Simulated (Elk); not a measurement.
**Compton profiles of LaP (Fm-3m)**

```xyz
2
Lattice="0.0000 3.0125 3.0125 3.0125 0.0000 3.0125 3.0125 3.0125 0.0000" Properties=species:S:1:pos:R:3 pbc="T T T"
La    0.0000    0.0000    0.0000
P     3.0125    3.0125    3.0125
```

The conventional cell has a = 6.025 Å, b = 6.025 Å, c = 6.025 Å, α = 90.00°, β = 90.00°, γ = 90.00°. Around La (atom 1) lie 6 P at 3.01 Å. Around P (atom 2) lie 6 La at 3.01 Å.

Computed, not measured; unless marked otherwise by PBEsol, all-electron APW+lo in Elk 11.2.3 with local patches, scalar-relativistic. k mesh 8×8×8, Fermi-Dirac smearing of 0.027 eV, RKmax 7.5. Cell and positions are as listed in the database, not relaxed.

The momentum density of the 16 electrons in bands (cores left out) is summed up to 8 bohr⁻¹ and integrated over planes: J(p) = ∬ ρ(p) d²p⊥, in electrons a cell per bohr⁻¹, impulse approximation, no correlation correction.

Problem. What are the directional profiles (Cartesian directions)?

Solution. 

```tsv
p (bohr⁻¹)	J[100]	J[110]	J[111]
0.00	9.067	8.713	8.708
0.25	8.641	8.488	8.454
0.50	7.012	7.123	7.297
0.75	4.398	4.890	4.842
1.00	2.960	2.523	2.456
1.25	1.120	1.197	1.237
1.50	0.629	0.646	0.650
1.75	0.389	0.405	0.396
2.00	0.307	0.293	0.291
2.25	0.264	0.247	0.245
2.50	0.217	0.222	0.221
2.75	0.195	0.196	0.196
3.00	0.171	0.167	0.170
3.25	0.151	0.145	0.141
3.50	0.111	0.114	0.115
3.75	0.082	0.087	0.090
4.00	0.069	0.074	0.070
```

Problem. How many electrons have |p| along the first direction under 4 bohr⁻¹?

Solution. Twice the area under J[100] is 15.61 (the cutoff trims the planes, and the coarse grid in p adds an error of a per cent or so) of 16; the rest lies at higher momentum, in the tails that orthogonality to the cores and any tightly bound shells give, or beyond the cutoff.

Known limits: this read-out of Elk was held against a second program or published values on a few crystals only; anisotropy of a metal carries mesh noise.

Time and hardware: a run of the Elk calculation behind this (2 atoms in its input, one SCF iteration) took 68 s on one thread of Arm Neoverse V2. Command: `OMP_NUM_THREADS=1 elk`. The host was shared with other jobs.
